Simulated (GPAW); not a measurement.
# TiSi (Amm2) in GPAW: a series of runs, part 2 of 3

GPAW 26.7.0. Earlier steps stand in the parts before.

## (4) Relaxation of cell and atoms, PBEsol+D3(BJ)

File run.py:

```python
from ase import Atoms
from ase.calculators.mixing import SumCalculator
from ase.filters import FrechetCellFilter
from ase.io import write
from ase.optimize import BFGS
from dftd3.ase import DFTD3
from gpaw import GPAW, PW, setup_paths

setup_paths.insert(0, '.')

atoms = Atoms(['Ti', 'Si'],
              cell=[[3.798949, 0.0, 0.0],
                    [0.0, 1.806697, 2.139481],
                    [0.0, -1.806697, 2.139481]],
              scaled_positions=[[0.0, 0.044836, 0.044836],
                                [0.5, 0.556664, 0.556664]],
              pbc=True)

calc = GPAW(mode=PW(600),
            xc='PBEsol',
            kpts={'size': (6, 8, 8), 'gamma': True},
            occupations={'name': 'fermi-dirac', 'width': 0.05},
            nbands=18,
            convergence={'density': 1e-05, 'forces': 0.0001},
            maxiter=150,
            txt='gpaw.txt')
atoms.calc = SumCalculator([calc, DFTD3(method='pbesol', damping='d3bj')])
opt = BFGS(FrechetCellFilter(atoms), trajectory='relax.traj', logfile='-')
done = opt.run(fmax=0.02, steps=60)
calc.write('gs.gpw')
write('result.traj', atoms)
print('Converged:', done)
print('Cell:', atoms.cell.cellpar().round(4))
print('Volume:', round(atoms.get_volume(), 4))
print(atoms.get_scaled_positions().round(5))
```

Potentials or basis: PAW data sets generated in the run's folder for this functional, pw.

On the command line:

```sh
> gpaw-setup -f PBEsol Si Ti
> OMP_NUM_THREADS=1 python run.py
```

gpaw.txt:

```text
__  _  _
 | _ |_)|_||  |
 |__||  | ||/\| - 26.7.0

Input parameters:
  mode=PW(ecut=600.0),
  convergence={'density': 1e-05, 'forces': 0.0001},
  kpts=MonkhorstPack(size=(6, 8, 8), gamma=True),
  maxiter=150,
  nbands=18,
  occupations=Occupations(name='fermi-dirac', width=0.05),
  xc=XC(name='PBEsol')

Diagonalizing LCAO Hamiltonian
Converting LCAO to pw mode

           Si

       Ti

Atoms  # Å, Bohr magnetons
|   | symbol |        x |         y |        z |    initial magnetic moments |
|---|--------|----------|-----------|----------|-----------------------------|
| 0 |     Ti | 0.000000 | -0.000000 | 0.191852 | ( 0.0000,  0.0000,  0.0000) |
| 1 |     Si | 1.899474 |  0.000000 | 2.381944 | ( 0.0000,  0.0000,  0.0000) |
[... 208 lines left out ...]
Stress tensor  # eV/Ang^3
|        x |        y |        z |
|----------|----------|----------|
| 0.020537 | 0.000000 | 0.000000 |
| 0.000000 | 0.017979 | 0.000000 |
| 0.000000 | 0.000000 | 0.038112 |

Forces  # eV/Ang
|       x |       y |        z |
|---------|---------|----------|
| 0.00000 | 0.00000 |  0.03291 |  # Ti   0
| 0.00000 | 0.00000 | -0.03288 |  # Si   1

Interpolating wave functions to new cell

           Si

       Ti

Atoms  # Å, Bohr magnetons
|   | symbol |        x |         y |        z |    initial magnetic moments |
|---|--------|----------|-----------|----------|-----------------------------|
| 0 |     Ti | 0.000000 | -0.000000 | 0.190833 | ( 0.0000,  0.0000,  0.0000) |
| 1 |     Si | 1.888212 |  0.000000 | 2.362969 | ( 0.0000,  0.0000,  0.0000) |
[... 207 lines left out ...]
Stress tensor  # eV/Ang^3
|        x |        y |        z |
|----------|----------|----------|
| 0.002081 | 0.000000 | 0.000000 |
| 0.000000 | 0.000991 | 0.000000 |
| 0.000000 | 0.000000 | 0.024981 |

Forces  # eV/Ang
|       x |       y |        z |
|---------|---------|----------|
| 0.00000 | 0.00000 |  0.03571 |  # Ti   0
| 0.00000 | 0.00000 | -0.03570 |  # Si   1

Interpolating wave functions to new cell

           Si

       Ti

Atoms  # Å, Bohr magnetons
|   | symbol |        x |         y |        z |    initial magnetic moments |
|---|--------|----------|-----------|----------|-----------------------------|
| 0 |     Ti | 0.000000 | -0.000000 | 0.187813 | ( 0.0000,  0.0000,  0.0000) |
| 1 |     Si | 1.856074 | -0.000000 | 2.298018 | ( 0.0000,  0.0000,  0.0000) |

Unit cell  # Å
| periodic |         x |         y |         z |  lengths |    angles |
|----------|-----------|-----------|-----------|----------|-----------|
|      yes |  3.712149 |  0.000000 | -0.000000 | 3.712149 | 81.056503 |
|      yes | -0.000000 |  1.766600 |  2.066359 | 2.718587 | 90.000000 |
|      yes |  0.000000 | -1.766600 |  2.066359 | 2.718587 | 90.000000 |

Number of symmetries: 4
Symmetry operations  # r_c * U_cc + t_c -> r_c
|   | kind |            matrix            |
|---|------|------------------------------|
| 0 |  E   |  1, 0, 0,  0, 1, 0,  0, 0, 1 |
| 1 |  σ   |  1, 0, 0,  0, 0, 1,  0, 1, 0 |
| 2 |  σ   | -1, 0, 0,  0, 1, 0,  0, 0, 1 |
| 3 |  C2  | -1, 0, 0,  0, 0, 1,  0, 1, 0 |
[... 192 lines left out ...]
Stress tensor  # eV/Ang^3
|         x |         y |         z |
|-----------|-----------|-----------|
| -0.063391 |  0.000000 |  0.000000 |
|  0.000000 | -0.058839 | -0.000000 |
|  0.000000 | -0.000000 | -0.023127 |

Forces  # eV/Ang
|       x |        y |        z |
|---------|----------|----------|
| 0.00000 | -0.00000 |  0.05591 |  # Ti   0
| 0.00000 |  0.00000 | -0.05591 |  # Si   1

Interpolating wave functions to new cell

           Si

       Ti

Atoms  # Å, Bohr magnetons
|   | symbol |        x |         y |        z |    initial magnetic moments |
|---|--------|----------|-----------|----------|-----------------------------|
| 0 |     Ti | 0.000000 | -0.000000 | 0.188176 | ( 0.0000,  0.0000,  0.0000) |
| 1 |     Si | 1.859453 | -0.000000 | 2.292892 | ( 0.0000,  0.0000,  0.0000) |

Unit cell  # Å
| periodic |         x |         y |        z |  lengths |    angles |
|----------|-----------|-----------|----------|----------|-----------|
|      yes |  3.718905 | -0.000000 | 0.000000 | 3.718905 | 81.244156 |
|      yes | -0.000000 |  1.769069 | 2.062399 | 2.717185 | 90.000000 |
|      yes |  0.000000 | -1.769069 | 2.062399 | 2.717185 | 90.000000 |

Number of symmetries: 4
Symmetry operations  # r_c * U_cc + t_c -> r_c
|   | kind |            matrix            |
|---|------|------------------------------|
| 0 |  E   |  1, 0, 0,  0, 1, 0,  0, 0, 1 |
| 1 |  σ   |  1, 0, 0,  0, 0, 1,  0, 1, 0 |
| 2 |  σ   | -1, 0, 0,  0, 1, 0,  0, 0, 1 |
| 3 |  C2  | -1, 0, 0,  0, 0, 1,  0, 1, 0 |
[... 190 lines left out ...]
Stress tensor  # eV/Ang^3
|         x |         y |         z |
|-----------|-----------|-----------|
| -0.059809 |  0.000000 | -0.000000 |
|  0.000000 | -0.055936 | -0.000000 |
| -0.000000 | -0.000000 | -0.023159 |

Forces  # eV/Ang
|       x |        y |        z |
|---------|----------|----------|
| 0.00000 | -0.00000 |  0.05605 |  # Ti   0
| 0.00000 |  0.00000 | -0.05604 |  # Si   1

Interpolating wave functions to new cell

           Si

       Ti

Atoms  # Å, Bohr magnetons
|   | symbol |         x |        y |        z |    initial magnetic moments |
|---|--------|-----------|----------|----------|-----------------------------|
| 0 |     Ti | -0.000000 | 0.000000 | 0.191919 | ( 0.0000,  0.0000,  0.0000) |
| 1 |     Si |  1.889521 | 0.000000 | 2.217007 | ( 0.0000,  0.0000,  0.0000) |
[... 382 lines left out ...]
SCF iterations
|iter     | |      energy | eigst |  dens |force |
|---------|-|-------------|-------|-------|------|
|iter:   1| |  -14.113960 | -1.24 |       |      |
|iter:   2| |  -14.113764 | -4.05 | -2.28 |      |
|iter:   3| |  -14.112288c| -3.88 | -2.31 |      |
|iter:   4| |  -14.112264c| -5.54 | -3.00 |      |
|iter:   5| |  -14.112281c| -6.01 | -3.46 |      |
|iter:   6| |  -14.112268c| -6.65 | -3.60 |      |
|iter:   7| |  -14.112268c| -8.15c| -4.30 |      |
|iter:   8| |  -14.112268c| -8.86c| -5.12c|      |
|iter:   9| |  -14.112268c| -9.40c| -5.66c|-3.77 |
|iter:  10| |  -14.112268c|-10.21c| -6.66c|-4.75c|

Converged in 10 steps
Energy contributions relative to reference atoms: (reference = -31069.444358)

Energy contributions:
  Kinetic:          17.675297
  Coulomb:         -13.578811
  Zero:             -0.045697
  External:          0.000000
  Xc:              -18.159555
  Entropy:          -0.007005
  Spinorbit:         0.000000
  ----------------------------
  Free energy:     -14.115771
  Extrapolated:    -14.112268
[... 273 lines left out ...]
           Si

       Ti

Atoms  # Å, Bohr magnetons
|   | symbol |        x |        y |        z |    initial magnetic moments |
|---|--------|----------|----------|----------|-----------------------------|
| 0 |     Ti | 0.000000 | 0.000000 | 0.199976 | ( 0.0000,  0.0000,  0.0000) |
| 1 |     Si | 1.894208 | 0.000000 | 2.190772 | ( 0.0000,  0.0000,  0.0000) |

Unit cell  # Å
| periodic |        x |         y |         z |  lengths |    angles |
|----------|----------|-----------|-----------|----------|-----------|
|      yes | 3.788417 | -0.000000 | -0.000000 | 3.788417 | 84.072821 |
|      yes | 0.000000 |  1.791670 |  1.987309 | 2.675720 | 90.000000 |
|      yes | 0.000000 | -1.791670 |  1.987309 | 2.675720 | 90.000000 |

Number of symmetries: 4
Symmetry operations  # r_c * U_cc + t_c -> r_c
|   | kind |            matrix            |
|---|------|------------------------------|
| 0 |  E   |  1, 0, 0,  0, 1, 0,  0, 0, 1 |
| 1 |  σ   |  1, 0, 0,  0, 0, 1,  0, 1, 0 |
| 2 |  σ   | -1, 0, 0,  0, 1, 0,  0, 0, 1 |
| 3 |  C2  | -1, 0, 0,  0, 0, 1,  0, 1, 0 |
[... 134 lines left out ...]
SCF iterations
|iter     | |      energy | eigst |  dens |force |
|---------|-|-------------|-------|-------|------|
|iter:   1| |  -14.114510 | -1.52 |       |      |
|iter:   2| |  -14.113996 | -4.05 | -2.26 |      |
|iter:   3| |  -14.111109c| -3.64 | -2.29 |      |
|iter:   4| |  -14.111062c| -5.27 | -3.05 |      |
|iter:   5| |  -14.111059c| -5.66 | -3.23 |      |
|iter:   6| |  -14.111051c| -6.65 | -3.59 |      |
|iter:   7| |  -14.111051c| -8.21c| -4.40 |      |
|iter:   8| |  -14.111051c| -8.67c| -5.06c|      |
|iter:   9| |  -14.111051c| -9.32c| -5.63c|-3.64 |
|iter:  10| |  -14.111051c|-10.08c| -6.65c|-4.99c|

Converged in 10 steps
Energy contributions relative to reference atoms: (reference = -31069.444358)

Energy contributions:
  Kinetic:          17.811995
  Coulomb:         -13.683940
  Zero:             -0.045796
  External:          0.000000
  Xc:              -18.189764
  Entropy:          -0.007092
  Spinorbit:         0.000000
  ----------------------------
  Free energy:     -14.114597
  Extrapolated:    -14.111051
[... 36 lines left out ...]
Forces  # eV/Ang
|        x |        y |        z |
|----------|----------|----------|
|  0.00000 |  0.00000 |  0.00756 |  # Ti   0
| -0.00000 | -0.00000 | -0.00754 |  # Si   1

# Writing to gs.gpw (mode='')
```

It took 2.9 min on 1 thread of Arm Neoverse V1, shared host; peak memory 0.27 GiB.

Results:

| Property | Result |
| --- | --- |
| Free energy | -15.2599 eV |
| Relaxed volume | 13.49 Å³/atom |
| Relaxed cell | a = 3.788 Å, b = 2.676 Å, c = 2.676 Å, α = 84.07°, β = 90.00°, γ = 90.00° |
| Space group after relaxing (to 0.05 Å) | Cmmm (No. 65) |
| Energy gained by relaxing | 44.5 meV/atom |
| Ionic steps | 8 |
| Pressure after relaxing | 0.2 GPa |
| Largest force after relaxing | 0.008 eV/Å |
| Band gap on the k mesh | none (metal or under the smearing width) |
| Dispersion energy per atom | -0.573 eV |

Forces in eV/Å, atoms in the order of the input:
```
Ti   0.000  0.000  0.008
Si   0.000  0.000 -0.008
```

Step by step:
```tsv
step	energy change (eV)	largest force (eV/Å)	pressure (GPa)	volume (Å³)
1	0.0000	0.0333	-9.90	29.37
2	-0.0299	0.0361	-7.53	28.80
3	-0.0679	0.0562	0.96	27.10
4	-0.0707	0.0564	0.64	27.14
5	-0.0878	0.0456	-0.20	27.08
6	-0.0888	0.0365	-0.04	27.01
7	-0.0888	0.0346	-0.01	27.00
8	-0.0889	0.0076	0.17	26.98
```

Final structure:
```
CELL_PARAMETERS angstrom
3.78842 0.00000 0.00000
0.00000 1.79167 1.98731
0.00000 -1.79167 1.98731
ATOMIC_POSITIONS crystal
Ti 0.00000 0.05031 0.05031
Si 0.50000 0.55119 0.55119
```

Caveat: the real-space grid changes only in steps as the cell moves; pairwise dispersion overbinds metals, which lowers pressure and volume.

[end of part 2 of 3]
